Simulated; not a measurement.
# Te2Pd (P-3m1): equation of state with a fit from a Python script

Where is the equilibrium volume of Te2Pd (P-3m1), and how stiff is it? Aim: an equation of state with a fit, for Te2Pd (P-3m1), run from a script.

The COD entry's cell or inner coordinates are ideal or old and differ from later refinements, so a difference from it is no clean test against experiment.

Computed with the Python package of the program. Level of theory: DFT PBEsol, plane waves, PAW.

### Step 1. The system

It takes space group P-3m1 (No. 164, trigonal). The conventional cell has a = 4.037 Å, b = 4.037 Å, c = 5.126 Å, α = 90.00°, β = 90.00°, γ = 120.00°. Te (site symmetry 3m) is surrounded by 3 Pd at 2.66 Å. Around Pd (site symmetry -3m) lie 6 Te at 2.66 Å.

The script holds or builds the structure itself.

### Step 2. Script

File eos_te2pd.py:

```python
"""Energy against volume for Te2Pd, with a fit."""

import dft as az
from ase.eos import EquationOfState
from ase.units import GPa
import numpy as np

FUNCTIONAL = "PBEsol"
FILLING = "fermi_dirac"
CUTOFF_EV = 500
KGRID = (8, 8, 6)

VECTORS = np.array([
    [4.0365, 0.0, 0.0],
    [-2.01825, 3.495712, 0.0],
    [0.0, 0.0, 5.1262],
])
SITES = [
    ("Te", (1 / 3, 2 / 3, 0.25)),
    ("Te", (2 / 3, 1 / 3, 0.75)),
    ("Pd", (0.0, 0.0, 0.0)),
]


def crystal_on(cell):
    crystal = az.Crystal(lattice=az.Lattice.of(cell))
    for symbol, position in SITES:
        crystal = crystal.atom(symbol, position)
    return crystal


def main() -> None:
    # uniform scaling of the cell
    volumes, energies, pressures = [], [], []
    for scale in np.linspace(0.9, 1.1, 9):
        cell = VECTORS * scale ** (1 / 3)
        model = (
            crystal_on(cell).calculation()
            .functional(FUNCTIONAL)
            .occupations(FILLING)
            .basis(CUTOFF_EV)
            .kpoints(*KGRID)
            .stress()
        )
        r = model.run(threads=1).report
        volumes.append(abs(np.linalg.det(cell)) / len(SITES))
        energies.append(r["free_energy_ev"] / len(SITES))
        pressures.append(np.trace(r["stress_gpa"]) / 3)
        print(f"V = {volumes[-1]:8.4f} A^3/atom  F = {energies[-1]:.5f} eV/atom  P = {pressures[-1]:8.3f} GPa")

    eos = EquationOfState(volumes, energies, eos="murnaghan")
    v0, e0, bulk = eos.fit()
    print(f"V0 = {v0:.4f} A^3/atom, E0 = {e0:.5f} eV/atom, B = {bulk / GPa:.1f} GPa")
    eos.plot("eos.png")


if __name__ == "__main__":
    main()
```

### Step 3. The input behind the calls

The engine receives this input (first run):

```yaml
crystal:
  lattice:
    - [3.8971979009606246, 0.0, 0.0]
    - [-1.9485989504803123, 3.3750728276385153, 0.0]
    - [0.0, 0.0, 4.949291683365379]
  atoms:
    - { symbol: Te, position: [0.3333333333333333, 0.6666666666666666, 0.25] }
    - { symbol: Te, position: [0.6666666666666666, 0.3333333333333333, 0.75] }
    - { symbol: Pd, position: [0.0, 0.0, 0.0] }
basis:
  ecutwfc: 500.0
kpoints:
  mp_grid:
    grid: [8, 8, 6]
hamiltonian:
  xc: pbesol
scf:
  occupations:
    method: fermi_dirac
output:
  stress: true
```

### Step 4. Running it

Launch:

```console
python eos_te2pd.py
```

Output:

```text
V =  21.6999 A^3/atom  F = -6903.44956 eV/atom  P =   16.466 GPa
V =  22.3027 A^3/atom  F = -6903.50320 eV/atom  P =   12.155 GPa
V =  22.9054 A^3/atom  F = -6903.54176 eV/atom  P =    8.433 GPa
V =  23.5082 A^3/atom  F = -6903.56729 eV/atom  P =    5.216 GPa
V =  24.1110 A^3/atom  F = -6903.58155 eV/atom  P =    2.435 GPa
V =  24.7138 A^3/atom  F = -6903.58608 eV/atom  P =    0.030 GPa
V =  25.3165 A^3/atom  F = -6903.58218 eV/atom  P =   -2.048 GPa
V =  25.9193 A^3/atom  F = -6903.57102 eV/atom  P =   -3.842 GPa
V =  26.5221 A^3/atom  F = -6903.55358 eV/atom  P =   -5.389 GPa
V0 = 24.7254 A^3/atom, E0 = -6903.58607 eV/atom, B = 91.2 GPa
```

Run time: 63 s. Hardware: 1 thread of Arm Neoverse V1, shared host; peak memory 0.49 GiB.

### Step 5. Inputs of later runs

The engine's inputs for some of the other runs:

Run 3, against run 1:

```diff
@@ -3,3 +3,3 @@
-    - [3.8971979009606246, 0.0, 0.0]
-    - [-1.9485989504803123, 3.3750728276385153, 0.0]
-    - [0.0, 0.0, 4.949291683365379]
+    - [3.968071526362176, 0.0, 0.0]
+    - [-1.984035763181088, 3.436451195729611, 0.0]
+    - [0.0, 0.0, 5.039298466106227]
```

Run 6, against run 1:

```diff
@@ -3,3 +3,3 @@
-    - [3.8971979009606246, 0.0, 0.0]
-    - [-1.9485989504803123, 3.3750728276385153, 0.0]
-    - [0.0, 0.0, 4.949291683365379]
+    - [4.0698610170089395, 0.0, 0.0]
+    - [-2.0349305085044698, 3.524603492008015, 0.0]
+    - [0.0, 0.0, 5.168567210551523]
```

Run 9, against run 1:

```diff
@@ -3,3 +3,3 @@
-    - [3.8971979009606246, 0.0, 0.0]
-    - [-1.9485989504803123, 3.3750728276385153, 0.0]
-    - [0.0, 0.0, 4.949291683365379]
+    - [4.166798686039627, 0.0, 0.0]
+    - [-2.0833993430198134, 3.6085539869622085, 0.0]
+    - [0.0, 0.0, 5.291674327852429]
```

### Step 6. The runs side by side

The 9 runs, in the order started:

| run | volume (Å³/atom) | energy from run 6 (meV/atom) | pressure (GPa) | SCF cycles | CPU time (s) |
| --- | --- | --- | --- | --- | --- |
| 1 | 21.700 | 136.52 | 16.47 | 7 | 6 |
| 2 | 22.303 | 82.88 | 12.15 | 7 | 5.8 |
| 3 | 22.905 | 44.32 | 8.43 | 7 | 6.7 |
| 4 | 23.508 | 18.79 | 5.22 | 7 | 6.7 |
| 5 | 24.111 | 4.52 | 2.43 | 6 | 6.6 |
| 6 | 24.714 | 0.00 | 0.03 | 6 | 6.7 |
| 7 | 25.317 | 3.89 | -2.05 | 6 | 6.9 |
| 8 | 25.919 | 15.05 | -3.84 | 6 | 7 |
| 9 | 26.522 | 32.49 | -5.39 | 6 | 7.3 |

Energies are free energies F = E - TS of the smeared occupations. 

### Step 7. Outcome

| quantity | value |
| --- | --- |
| runs compared | 9 |
| range of energy | 136.52 meV/atom |
| lowest point, volume (Å³/atom) | 24.714 |
| equilibrium volume (fit) | 24.72 Å³/atom |
| bulk modulus (fit) | 91 GPa |

In words: From that minimum the energy rises by 136.5 meV an atom on the compressed side and 32.5 meV on the expanded side. Shape and fractional positions are held along the curve, so the bulk modulus is an upper value where they are free to relax, by a factor of two or more in layered or hydrogen-bonded cells. Of the deposited cell: the entry's cell lengths or inner coordinates differ somewhat from later room-temperature determinations. Pressure is positive in compression.
